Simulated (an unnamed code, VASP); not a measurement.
**Hf2S in VASP and in the unnamed code**

```
CELL_PARAMETERS angstrom
3.37427 0.00000 0.00000
-1.68714 2.92221 0.00000
0.00000 0.00000 11.71741
ATOMIC_POSITIONS crystal
Hf 0.66667 0.33333 0.89981
Hf 0.33333 0.66667 0.39981
Hf 0.66667 0.33333 0.60019
Hf 0.33333 0.66667 0.10019
S 0.00000 0.00000 0.75000
S 0.00000 0.00000 0.25000
```

The cell comes from a database or a generator and needn't be the stable form of this composition.

Alike in both runs: task single point; functional PBE; k mesh 6 × 6 × 2; occupations gaussian, width 0.1 eV; no spin polarisation.

|  | VASP | unnamed code |
| --- | --- | --- |
| version | VASP 6.6.1 | unnamed code |
| potentials or method | VASP PAW PBE potentials, release 64 (Hf_pv, S) | scalar-relativistic, plane waves, PAW |
| plane-wave cutoff (eV) | 520 | 420 |
| valence electrons in the cell | 52 | 116 |

```csv
,VASP,unnamed code,unnamed code less VASP
gap on the k mesh at the Fermi level (eV),none,none,-
pressure (GPa),1.5,2.1,+0.60
largest component of the traceless stress (GPa),0.37,0.39,+0.024
rms of the force components (eV/Å),0.064,0.058,-0.0058
```

Atom by atom the forces differ by 0.006 eV/Å (rms over components). A gap of «none» marks a metal or a gap that the smearing closes. The two sets of potentials don't hold the same shells in valence. The unnamed code warned: «structure_snapped_to_symmetry».

Spin-orbit coupling is left out, which matters for the levels of Hf.
